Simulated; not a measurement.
## LiMg: what symmetry allows forces and stress to be

```yaml
crystal:
  lattice:
    - [3.47431, 0.00000, 0.00000]
    - [0.00000, 3.47431, 0.00000]
    - [0.00000, 0.00000, 3.52554]
  atoms:
    - { symbol: Li, position: [0.00000, 0.00000, 0.07320] }
    - { symbol: Mg, position: [0.50000, 0.50000, 0.42680] }
```

All numbers below come from DFT PBE, scalar-relativistic, plane waves, PAW.

Cutoff 420 eV; k points 10×10×10 on the computed 2-atom cell (Γ-centred); Gaussian smearing, width 0.10 eV; no spin polarisation.

This distorted cell has space group P4mm, with 8 operations.

Q: Without a calculation: in which directions can each atom feel a force?

A: A force must be left unchanged by every operation that keeps its atom in place, so it lies in the space that those operations leave fixed. Atoms that the group maps onto each other feel forces of one size.
```tsv
atom	site symmetry	operations at the site	equivalent to atom	allowed force (Cartesian)
Li1	4mm	8	1	along (0.00, 0.00, 1.00)
Mg2	4mm	8	2	along (0.00, 0.00, 1.00)
```

That leaves 2 independent force components of 6, tied by 1 condition that the forces sum to zero, so 1 remains. A relaxation in this cell that keeps the symmetry moves the atoms in these directions alone.

Q: And the stress tensor?

A: It must be invariant under the point group, which leaves 2 independent components: yz, xz, xy vanish; xx = yy.

Q: Do the computed values obey this?

A: Yes. Forces (eV/Å):
```
Li1  0.000  0.000 -0.834
Mg2  0.000  0.000  0.834
```

Stress (GPa, compression positive, xx yy zz yz xz xy): 1.28 1.28 -1.56 0.00 0.00 0.00. The program imposes the same operations on density, forces and stress, so this confirms the analysis and is no independent test of the calculation.

Timing: the PBE single point behind this (2 atoms in its input) took 4.2 s of wall time on one thread (processor not recorded). The program was a development build.
